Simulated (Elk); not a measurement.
BeS under changes of volume

One of the cells (14.261 Å³/atom); the others are scaled copies at fixed shape and fractional positions:

```
S Be
1.0
     0.00000    2.42500    2.42500
     2.42500    0.00000    2.42500
     2.42500    2.42500    0.00000
S Be
1 1
Direct
  0.75000 0.75000 0.75000
  0.00000 0.00000 0.00000
```

| Item | Value |
| --- | --- |
| Program | Elk 11.2.3 (patched build) |
| Functional | LDA |
| Potentials or basis | APW+lo converged |
| rgkmax | 10 |
| k mesh | 9 × 9 × 9 |
| Occupations | fermi-dirac, width 0.05 eV |
| Spin | no spin polarisation |

```tsv
volume (Å³/atom)	energy over the lowest point (meV/atom)	gap on the mesh (eV)
13.405	3.43	2.86
13.690	0.00	2.91
13.975	?	?
14.261	4.48	2.99
14.546	11.70	3.03
14.831	21.81	3.07
15.116	34.55	3.10
```

**Question.** What does the run at 13.975 Å³/atom give?

**Answer.** Energy over the lowest point 0.48 meV/atom; gap on the mesh 2.95 eV.

Worked out: A Birch-Murnaghan fit of order 3 (a polynomial in V^(-2/3)) to the other rows has its minimum at 13.80 Å³/atom with B0 = V·E''(V) = 102 GPa and B' = 3.8. It gives 0.46 meV/atom at 13.975 Å³/atom, against the run's 0.48. A straight line through the other rows of the gap, of slope 2 eV per unit of ln V, gives 2.95 eV, against the run's 2.95.

Energies are extrapolated to zero smearing.

Caveats: an odd mesh through Γ misses points on the zone boundary, where band edges often lie; some core charge leaks from the spheres.

Time and hardware: 7 timed runs behind this (LDA equation of state; inputs of 2 atoms) took 4.5 to 6 min of wall time each (median 5.2 min), on 2 threads of Arm Neoverse N1. Launch command: `OMP_NUM_THREADS=2 elk`. The hosts were shared with other jobs.
